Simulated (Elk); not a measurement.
# NaI (Fm-3m) in Elk: a series of runs

One crystal, NaI, is run at these levels: PBEsol; tasks: equation of state.

Everything below comes from runs of Elk 11.2.3 (patched build). Logs are shortened: lines on timing, memory, paths and dates and some standing lists are left out, and cuts for length are marked.

### Step 1. Starting point

The structure is cubic, space group Fm-3m (No. 225). The conventional cell has a = 6.473 Å, b = 6.473 Å, c = 6.473 Å, α = 90.00°, β = 90.00°, γ = 90.00°. I (site symmetry m-3m) is surrounded by 6 Na at 3.24 Å. Na (site symmetry m-3m) is surrounded by 6 I at 3.24 Å.

### Step 2. Equation of state, PBEsol, 31.87 Å³/atom (volume scaled by 0.94)

elk.in reads:

```
tasks
  0

xctype
  22

rgkmax
  10.0

gmaxvr
  20.0

lmaxapw
  10

lmaxo
  8

nrmtscf
  1.5

nxlo
  2

lorbcnd
  .true.

nempty
  8

epspot
  1e-06

epsengy
  1e-05

maxscl
  120

stype
  3

swidth
  0.001837466

tforce
  .true.

sppath
  './'

avec
  0.00000000000 5.99106011536 5.99106011536
  5.99106011536 0.00000000000 5.99106011536
  5.99106011536 5.99106011536 0.00000000000

atoms
  2
  'I.in'
  1
  0.5000000000 0.5000000000 0.5000000000   0.000 0.000 0.000
  'Na.in'
  1
  0.0000000000 0.0000000000 0.0000000000   0.000 0.000 0.000

ngridk
  7 7 7
```

I.in reads:

```
 'I'                                        : spsymb
 'iodine'                                   : spname
  -53.0000                                  : spzn
   231332.6972                              : spmass
  0.274721E-06    2.6000    38.8784    600    : rminsp, rmt, rmaxsp, nrmt
  17                                        : nstsp
   1   0   1   2.00000  T                   : nsp, lsp, ksp, occsp, spcore
   2   0   1   2.00000  T
   2   1   1   2.00000  T
   2   1   2   4.00000  T
   3   0   1   2.00000  T
   3   1   1   2.00000  T
   3   1   2   4.00000  T
   3   2   2   4.00000  T
   3   2   3   6.00000  T
   4   0   1   2.00000  T
   4   1   1   2.00000  T
   4   1   2   4.00000  T
   4   2   2   4.00000  F
   4   2   3   6.00000  F
   5   0   1   2.00000  F
   5   1   1   2.00000  F
   5   1   2   3.00000  F
   1                                        : apword
    0.1500   0  F                           : apwe0, apwdm, apwve
   0                                        : nlx
   5                                        : nlorb
   0   2                                    : lorbl, lorbord
    0.1500   0  F                           : lorbe0, lorbdm, lorbve
    0.1500   1  F
   1   2                                    : lorbl, lorbord
    0.1500   0  F                           : lorbe0, lorbdm, lorbve
    0.1500   1  F
   2   2                                    : lorbl, lorbord
    0.1500   0  F                           : lorbe0, lorbdm, lorbve
    0.1500   1  F
   2   2                                    : lorbl, lorbord
    0.1500   0  F                           : lorbe0, lorbdm, lorbve
   -1.8184   0  T
   0   2                                    : lorbl, lorbord
    0.1500   0  F                           : lorbe0, lorbdm, lorbve
   -0.6456   0  T
```

Na.in reads:

```
 'Na'                                       : spsymb
 'sodium'                                   : spname
  -11.0000                                  : spzn
   41907.78703                              : spmass
  0.603023E-06    2.2000    58.8298    400    : rminsp, rmt, rmaxsp, nrmt
   5                                        : nstsp
   1   0   1   2.00000  T                   : nsp, lsp, ksp, occsp, spcore
   2   0   1   2.00000  F
   2   1   1   2.00000  F
   2   1   2   4.00000  F
   3   0   1   1.00000  F
   1                                        : apword
    0.1500   0  F                           : apwe0, apwdm, apwve
   0                                        : nlx
  5    : nlorb
   0   2                                    : lorbl, lorbord
    0.1500   0  F                           : lorbe0, lorbdm, lorbve
    0.1500   1  F
   1   2                                    : lorbl, lorbord
    0.1500   0  F                           : lorbe0, lorbdm, lorbve
    0.1500   1  F
   0   2                                    : lorbl, lorbord
    0.1500   0  F                           : lorbe0, lorbdm, lorbve
   -2.0701   0  T
   1   2                                    : lorbl, lorbord
    0.1500   0  F                           : lorbe0, lorbdm, lorbve
   -1.0571   0  T
   2   2
    0.3000   0  F
    0.3000   1  F
```

Potentials or basis: APW+lo converged.

Run with:

```bash
> OMP_NUM_THREADS=2 elk
```

INFO.OUT:

```text
┌─────────────────────────┐
│ Elk code version 11.2.3 │
└─────────────────────────┘

All units are atomic (Hartree, Bohr, etc.)

┌─────────────────────────────────────────────────┐
│ Ground-state run starting from atomic densities │
└─────────────────────────────────────────────────┘

Lattice vectors :
   0.000000000       5.991060115       5.991060115
   5.991060115       0.000000000       5.991060115
   5.991060115       5.991060115       0.000000000

Reciprocal lattice vectors :
 -0.5243800919      0.5243800919      0.5243800919
  0.5243800919     -0.5243800919      0.5243800919
  0.5243800919      0.5243800919     -0.5243800919

Unit cell volume      :    430.0718607
Brillouin zone volume :   0.5767645739

Muffin-tin inner radius fraction :   0.1000000000E-01

Nuclei treated as point charges

Species : 1 (I)
 parameters loaded from : I.in
 name : iodine
 nuclear charge    :   -53.00000000
 electronic charge :    53.00000000
 atomic mass :    231332.6972
 muffin-tin radius :    2.600000000
 number of radial points in muffin-tin :    897
 inner part over the whole radius :   0.9918220294E-02
 number on inner part of muffin-tin    :    646
 approximate nuclear radius :   0.9002358621E-04
 number of mesh points to nuclear radius :    338
 atomic positions (lattice), magnetic fields (Cartesian) :
  1 :   0.00000000  0.00000000  0.00000000    0.00000000  0.00000000  0.00000000

Species : 2 (Na)
 parameters loaded from : Na.in
 name : sodium
 nuclear charge    :   -11.00000000
 electronic charge :    11.00000000
 atomic mass :    41907.78703
 muffin-tin radius :    2.200000000
 number of radial points in muffin-tin :    597
 inner part over the whole radius :   0.9974616093E-02
 number on inner part of muffin-tin    :    420
 approximate nuclear radius :   0.5574345702E-04
 number of mesh points to nuclear radius :    190
 atomic positions (lattice), magnetic fields (Cartesian) :
  1 :   0.50000000  0.50000000  0.50000000    0.00000000  0.00000000  0.00000000

Total number of atoms per unit cell :    2
Total muffin-tin volume :    118.2244147
 ratio of muffin-tin to unit cell volume :   0.2748945596

Spin treatment :
 spin-unpolarised

Number of Bravais lattice symmetries :   48
Number of crystal symmetries         :   48
Crystal has inversion symmetry
Real symmetric eigensolver will be used

k-point grid :      7     7     7
k-point offset :    0.000000000       0.000000000       0.000000000
k-point set is reduced with full crystal symmetry group
Total number of k-points :       20

Muffin-tin radius times maximum |G+k| :    10.00000000
 using average radius
Maximum |G+k| for APW functions       :    4.166666667
Maximum (1/2)|G+k|²                   :    8.680555556
Maximum |G| for potential and density :    20.00000000
Constant for pseudocharge density :   13
 order of it for each species :   20  20
 order of it for pair densities of each species (exact exchange by exxq0 0: 22) :   20  16
Radial integration step length :    1

G-vector grid sizes :     54    54    54
Number of G-vectors :    58071

Maximum angular momentum used for
 APW functions            :   10
 outer part of muffin-tin :    8
 inner part of muffin-tin :    2

Total nuclear charge    :   -64.00000000
Total core charge       :    38.00000000
Total valence charge    :    26.00000000
Total excess charge     :    0.000000000
Total electronic charge :    64.00000000

Effective Wigner radius, rₛ :    1.170642126

Number of empty states         :     16
Total number of valence states :     30
Total number of core states    :     38

Conduction state local-orbitals added automatically
Third-order local-orbitals added for an l without core states : F
Total number of local-orbitals :    222

Exchange-correlation functional :     22     0     0
 PBEsol, Phys. Rev. Lett. 100, 136406 (2008)
 gradient requirement :    1
 generalised gradient approximation (GGA)

Smearing type :    3
[... 16 lines left out ...]

Energies :
 Fermi                       :    -0.22652343620300E-01
 sum of occupied eigenvalues :     -4428.0108646995
 electron kinetic            :      7703.6282424289
 core electron kinetic       :      7463.9875161046
 Coulomb                     :     -14789.529856004
 Coulomb potential           :     -11872.499125963
 nuclear-nuclear             :     -613.59234166195
 electron-nuclear            :     -16487.345598957
 Madelung                    :     -8853.2802930225
 xc potential                :     -259.13998116505
 exchange                    :     -188.98001639822
 correlation                 :     -3.7003953295245
 electron entropic           :    -0.41313521186582E-11
 total energy                :     -7278.5820253030

Density of states at Fermi energy :   0.5442472169E-07
 (states/Hartree/unit cell)

Estimated indirect band gap :   0.1418564686
 from k-point 1 to k-point 1
Estimated direct band gap   :   0.1418564686
 at k-point 1

Charges :
 core                        :    38.00000000
 valence                     :    26.00000000
 interstitial                :    2.947796088
 muffin-tins (core leakage)
  species : 1 (I)
   atom 1                    :    51.03470393     (  0.2043020516E-03)
  species : 2 (Na)
   atom 1                    :    10.01749998     ( -0.3368542520E-06)
 total in muffin-tins        :    61.05220391
 total calculated charge     :    63.99979308
 total charge                :    64.00000000
 error                       :   0.2069152947E-03

┌─────────────────┐
│ Loop number : 2 │
└─────────────────┘

Energies :
 Fermi                       :    -0.21742563866431E-01
 sum of occupied eigenvalues :     -4427.9557635845
 electron kinetic            :      7700.9033247109
 core electron kinetic       :      7462.2363803000
 Coulomb                     :     -14789.528514650
 Coulomb potential           :     -11872.502804917
 nuclear-nuclear             :     -613.59234166195
 electron-nuclear            :     -16487.336658040
 Madelung                    :     -8853.2771121921
 xc potential                :     -256.35628337854
 exchange                    :     -188.97989430567
 correlation                 :     -3.7003944063497
 electron entropic           :    -0.41312305592442E-11
 total energy                :     -7281.3054786516

Density of states at Fermi energy :   0.5442418674E-07
 (states/Hartree/unit cell)

Estimated indirect band gap :   0.1417678475
 from k-point 1 to k-point 1
Estimated direct band gap   :   0.1417678475
 at k-point 1

Charges :
 core                        :    38.00000000
 valence                     :    26.00000000
 interstitial                :    2.948279127
 muffin-tins (core leakage)
  species : 1 (I)
   atom 1                    :    51.03410775     (  0.2042916410E-03)
  species : 2 (Na)
   atom 1                    :    10.01761313     ( -0.3368542516E-06)
 total in muffin-tins        :    61.05172087
 total calculated charge     :    63.99979309
 total charge                :    64.00000000
 error                       :   0.2069052998E-03

RMS change in Kohn-Sham potential (target) :   0.4532680617     (  0.1000000000E-05)
Absolute change in total energy (target)   :    2.723453349     (  0.1000000000E-04)

[... 13 loops left out; their totals and residuals stand in TOTENERGY.OUT and RMSDVS.OUT ...]

┌──────────────────┐
│ Loop number : 16 │
└──────────────────┘

Energies :
 Fermi                       :     0.81421743738116E-01
 sum of occupied eigenvalues :     -4421.7755981889
 electron kinetic            :      7703.9251314749
 core electron kinetic       :      7464.0378105205
 Coulomb                     :     -14789.493282285
 Coulomb potential           :     -11872.489007277
 nuclear-nuclear             :     -613.59234166195
 electron-nuclear            :     -16486.961387108
 Madelung                    :     -8853.2487786461
 xc potential                :     -253.21172238688
 exchange                    :     -188.97550241602
 correlation                 :     -3.7004384601288
 electron entropic           :    -0.41258209636220E-11
 total energy                :     -7278.2440916858

Density of states at Fermi energy :   0.5442238902E-07
 (states/Hartree/unit cell)

Estimated indirect band gap :   0.1349220163
 from k-point 1 to k-point 1
Estimated direct band gap   :   0.1349220163
 at k-point 1

Charges :
 core                        :    38.00000000
 valence                     :    26.00000000
 interstitial                :    2.977288407
 muffin-tins (core leakage)
  species : 1 (I)
   atom 1                    :    50.99635081     (  0.2020930694E-03)
  species : 2 (Na)
   atom 1                    :    10.02636079     ( -0.3368542547E-06)
 total in muffin-tins        :    61.02271159
 total calculated charge     :    63.99979519
 total charge                :    64.00000000
 error                       :   0.2048060151E-03

RMS change in Kohn-Sham potential (target) :   0.4063955647E-08 (  0.1000000000E-05)
Absolute change in total energy (target)   :   0.2659449819E-05 (  0.1000000000E-04)

Convergence targets achieved

┌──────────────────┐
│ Loop number : 17 │
└──────────────────┘

Energies :
 Fermi                       :     0.81421744241166E-01
 sum of occupied eigenvalues :     -4421.7755981862
 electron kinetic            :      7703.9251315056
 core electron kinetic       :      7464.0378105111
 Coulomb                     :     -14789.493282297
 Coulomb potential           :     -11872.489007279
 nuclear-nuclear             :     -613.59234166195
 electron-nuclear            :     -16486.961387131
 Madelung                    :     -8853.2487786572
 xc potential                :     -253.21172241272
 exchange                    :     -188.97550241615
 correlation                 :     -3.7004384602063
 electron entropic           :    -0.41258209636220E-11
 total energy                :     -7278.2440916675

Density of states at Fermi energy :   0.5442238868E-07
 (states/Hartree/unit cell)

Estimated indirect band gap :   0.1349220147
 from k-point 1 to k-point 1
Estimated direct band gap   :   0.1349220147
 at k-point 1

Charges :
 core                        :    38.00000000
 valence                     :    26.00000000
 interstitial                :    2.977288410
 muffin-tins (core leakage)
  species : 1 (I)
   atom 1                    :    50.99635080     (  0.2020930683E-03)
  species : 2 (Na)
   atom 1                    :    10.02636079     ( -0.3368542507E-06)
 total in muffin-tins        :    61.02271159
 total calculated charge     :    63.99979519
 total charge                :    64.00000000
 error                       :   0.2048060138E-03

┌──────────────────────────────┐
│ Self-consistent loop stopped │
└──────────────────────────────┘

Warning : core states of species 1 leak from the muffin-tin :   0.2020930683E-03

Wrote STATE.OUT

Warning : forces can be off the total's slope at a low rgkmax or by a GGA

Forces :
 species :    1 (I)
  atom :    1
   Hellmann-Feynman          :     0.00000000   -0.00000000    0.00000000
   IBS                       :    -0.00000000    0.00000000   -0.00000000
   total force               :    -0.00000000    0.00000000   -0.00000000
   total magnitude           :     0.00000000
 species :    2 (Na)
  atom :    1
   Hellmann-Feynman          :     0.00000000    0.00000000   -0.00000000
   IBS                       :    -0.00000000   -0.00000000    0.00000000
   total force               :     0.00000000   -0.00000000    0.00000000
   total magnitude           :     0.00000000
```

Run time: 46 s. Hardware: 2 threads of Arm Neoverse V1, shared host; peak memory 0.25 GiB.

What came out:

```yaml
Free_energy: -198051.1112 eV
Band_gap_on_the_k_mesh: 3.67 eV, direct
```

Caveat: spin-orbit coupling is left out, which moves the levels of the heavy elements; some core charge leaks from the spheres.

(Continued in part 2 of 2.)
